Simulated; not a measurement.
## ¹⁷O NMR of the central transition in Li2Cr2O7

Cell: a computed structure from the Materials Project (it need not be an observed phase).

```cif
data_Li2Cr2O7
_symmetry_space_group_name_H-M 'C2/c'
_symmetry_Int_Tables_number 15
_cell_length_a 7.3947
_cell_length_b 8.1994
_cell_length_c 9.9558
_cell_angle_alpha 90.000
_cell_angle_beta 111.625
_cell_angle_gamma 90.000
loop_
_atom_site_label
_atom_site_type_symbol
_atom_site_symmetry_multiplicity
_atom_site_Wyckoff_symbol
_atom_site_fract_x
_atom_site_fract_y
_atom_site_fract_z
Li Li 8 f 0.5533 0.1746 0.4790
Cr Cr 8 f 0.1955 0.0169 0.2088
O9 O 8 f 0.6330 0.3497 0.1193
O10 O 8 f 0.2503 0.1527 0.1115
O11 O 8 f 0.3794 0.9854 0.3589
O13 O 4 e 0.5000 0.5920 0.2500
```

One atom of each set is listed; the run and its k-mesh use a cell of 22 atoms with edges of 5.52, 5.52, 9.96 Å.

Computed with an electronic-structure code: DFT, r2SCAN, plane waves and PAW, scalar-relativistic, 500 eV cutoff, Γ-centred 5×5×3 k-points, Fermi–Dirac smearing 0.02 eV.

¹⁷O has I = 5/2 and Q = -25.58 mb (Pyykkö 2018); at 7.05 T its Larmor frequency is ν₀ = 40.7 MHz. Only the quadrupole interaction is simulated: positions count from each site's isotropic chemical shift, and J coupling is left out, as are shift anisotropy and dipolar coupling, which fast spinning averages.

(1) What does the ¹⁷O spectrum (fast magic-angle spinning) show for each site?

Answers

(1) 

```csv
site,first shell,C_Q (MHz),η,P_Q (MHz),δ_QIS (ppm),breadth (kHz)
O9,"1 Cr at 1.61 Å, 1 Li at 1.98 Å, angle 154°",2.73,0.40,2.80,-28.5,2.68
O10,"1 Cr at 1.62 Å, 1 Li at 1.98 Å; also 1 Li at 2.11 Å",2.80,0.86,3.13,-35.5,3.24
O11,"1 Cr at 1.63 Å, 2 Li at 2.00–2.09 Å",2.72,0.69,2.93,-31.1,2.91
O13,"2 Cr at 1.75 Å, angle 139°",-4.01,0.41,4.12,-61.5,5.80
```

δ_QIS = −(ν_Q²/30ν₀²)[I(I+1) − 3/4](1 + η²/3) × 10⁶ ppm with ν_Q = 3|C_Q|/[2I(2I−1)]; it falls as 1/B₀² in ppm, and the breadth as 1/B₀ in kHz.

At O9 V_zz stands upright on the plane of its two bonds (within 3°). At O13 V_zz runs parallel to the line that joins its two neighbours (within 1°).

The largest force is 0.5 eV/Å, so the atoms aren't at the calculated equilibrium and relaxing them would move these values.

Hardware: 1 thread of Arm Neoverse V1 (aarch64; 8 cores open to the job, memory cap 2.5 GiB, no GPU), a shared host with a load of 0.5 a core. Wall time 2.4 min, CPU time 2.4 min, peak memory 1.4 GiB.
